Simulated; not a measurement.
Runs of the program on MoW. Symmetry: Cmmm, No. 65, orthorhombic system. Conventional cell: a = 3.159 Å, b = 4.469 Å, c = 4.487 Å, α = 90.00°, β = 90.00°, γ = 90.00°. Around W (site symmetry mmm) lie 4 W at 2.74 Å and 4 Mo at 2.74 Å. Around Mo (site symmetry mmm) lie 4 Mo at 2.74 Å and 4 W at 2.74 Å. The cell comes from a database or a generator and needn't be the stable form of this composition.

```csv
task,spin,cell,points for each segment of the path,target pressure (GPa),gap on the mesh (eV),pressure (GPa)
band structure,"SOC, no magnetisation",as given,14,-,none,(a)
relaxation of cell and atoms,off,relaxed to 5 GPa,-,5,none,5.0
band structure,off,as given,14,-,none,-5.7
relaxation of cell and atoms,off,relaxed to 20 GPa,-,20,none,20.0
relaxation of cell and atoms,off,relaxed to 30 GPa,-,30,none,30.0
```

Alike in all rows: level PBEsol; potentials or basis built-in PAW; k mesh 10 × 10 × 6; cutoff (eV) 420; smearing fermi-dirac 0.05 eV.

Problem. Estimate the missing entries.

Solution. (a) -5.5.

Caveats: the PAW data sets come from PBE, with cores solved anew for the run's functional, which leaves a small shift of forces and pressure; the plane-wave basis is chosen anew once the cell has moved, so the energies of steps on either side of that aren't comparable (some runs); spin-orbit coupling is left out, which moves the levels of the heavy elements (some runs).

A k mesh can miss the band edges, and rows without SOC leave out spin-orbit coupling on Mo, W.

A gap of «none» marks a metal or a gap under the smearing width.

Wall times with 2 atoms in the input: PBEsol band structure, 4.5 s; PBEsol cell relaxation (3 runs), 18 s each; PBEsol band structure with spin-orbit coupling, 28 s. They ran on 2 threads of Arm Neoverse V1. Launch command: `dft run input.yaml --threads 2 --pin off --max-ram 5632MiB --backend cpu --events-out ev --progress --plain --runs-dir out`. This isn't a like-for-like benchmark. The hosts were shared, so the times are rough. The program was a development build.
